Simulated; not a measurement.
Input and command of a plane-wave DFT calculation:

```yaml
crystal:
  lattice:
    - [4.8637097336, 0.0, 0.0]
    - [-2.4318548668, 4.212096186, 0.0]
    - [0.0, 0.0, 8.83217312]
  atoms:
    - { symbol: Al, position: [0.0, 0.0, 0.75] }
    - { symbol: Al, position: [0.0, 0.0, 0.25] }
    - { symbol: Al, position: [0.33333333, 0.66666667, 0.75] }
    - { symbol: Al, position: [0.66666667, 0.33333333, 0.25] }
    - { symbol: Al, position: [0.33748744, 0.33748744, 0.0] }
    - { symbol: Al, position: [0.0, 0.33748744, 0.5] }
    - { symbol: Al, position: [0.33748744, 0.0, 0.5] }
    - { symbol: Al, position: [0.66251256, 0.0, 0.0] }
    - { symbol: Al, position: [0.0, 0.66251256, 0.0] }
    - { symbol: Al, position: [0.66251256, 0.66251256, 0.5] }
    - { symbol: W, position: [0.33333333, 0.66666667, 0.25] }
    - { symbol: W, position: [0.66666667, 0.33333333, 0.75] }
basis:
  ecutwfc: 420
kpoints:
  mp_grid: { grid: [9, 9, 4] }
hamiltonian:
  xc: pbe
scf:
  occupations: { method: gaussian, width: 0.1 }
output:
  forces: true
  stress: true
  eigenvalues: true
relax:
  adjacent_minimum: "off"
  f_tol: 0.01
  max_steps: 40
```

```bash
dft run input.yaml --threads 2 --pin off --max-ram 5120MiB --backend cpu --events-out ev --progress --plain --runs-dir out
```

Processor: Intel(R) Xeon(R) 6975P-C (Granite Rapids), 2 threads, on a host shared with other jobs.

How long does it run, and how much memory does it take?

About 18 s on 2 threads of Intel(R) Xeon(R) 6975P-C (Granite Rapids), on a shared host, peak memory 0.58 GiB. It solves 41 bands at 36 k points (the mesh reduced by the symmetry that the task leaves, which can be less than the crystal's) with about 3527 plane waves, in 12 SCF iterations over 2 ionic steps.
